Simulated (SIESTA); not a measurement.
## NbP in SIESTA: the effect of strain zz

NbP:

```
CELL_PARAMETERS angstrom
-1.67492 1.67492 5.51050
1.67492 -1.67492 5.51050
1.67492 1.67492 -5.51050
ATOMIC_POSITIONS crystal
Nb 0.24988 0.74988 0.50000
Nb 0.49988 0.49988 0.00000
P 0.83275 0.33275 0.50000
P 0.08275 0.08275 0.00000
```

The cell is a database's computed one.

The cell isn't the ideal one: cell strained along z.

Alike in all runs:

* Program: SIESTA 5.4.2
* Task: band structure
* Functional: PBE
* Potentials or basis: PseudoDojo 0.4 standard (PBE files)
* Basis: DZP (energy shift 0.003 Ry; two zetas on semicore shells)
* Grid cutoff: 800 Ry
* Energy shift: 0.003 Ry
* k mesh: 8 × 8 × 8
* Occupations: fermi-dirac, width 0.05 eV
* Spin: no spin polarisation

```tsv
strain zz	pressure (GPa)	largest force (eV/Å)
-0.04	8.5	0.37
-0.02	?	?
-0.01	2.6	0.10
0	0.8	0.03
0.01	-0.8	0.04
0.02	-2.4	0.10
0.04	-5.2	0.20
```

Task: What does the run with strain zz -0.02 give?

Result: Pressure 4.4 GPa; largest force 0.18 eV/Å.

Worked out: A parabola through the other rows of the pressure, of slope -192 GPa per unit of strain zz there, gives 4.5 GPa, against the run's 4.4. A parabola through the other rows of the largest force, of slope -7.88 eV/Å per unit of strain zz there, gives 0.15 eV/Å, against the run's 0.18.

Caveats: the basis of atomic orbitals isn't converged, which shifts pressures, moduli and gaps.

Cost: 7 timed runs behind this (PBE band structure; inputs of 4 atoms) took 2.7 to 3 min of wall time each (median 2.9 min), on one thread of AMD EPYC 9R45 (Zen 5). Launch command of the longest: `siesta < NbP.fdf > NbP.out 2>&1`. The hosts were shared with other jobs, which can slow a run.
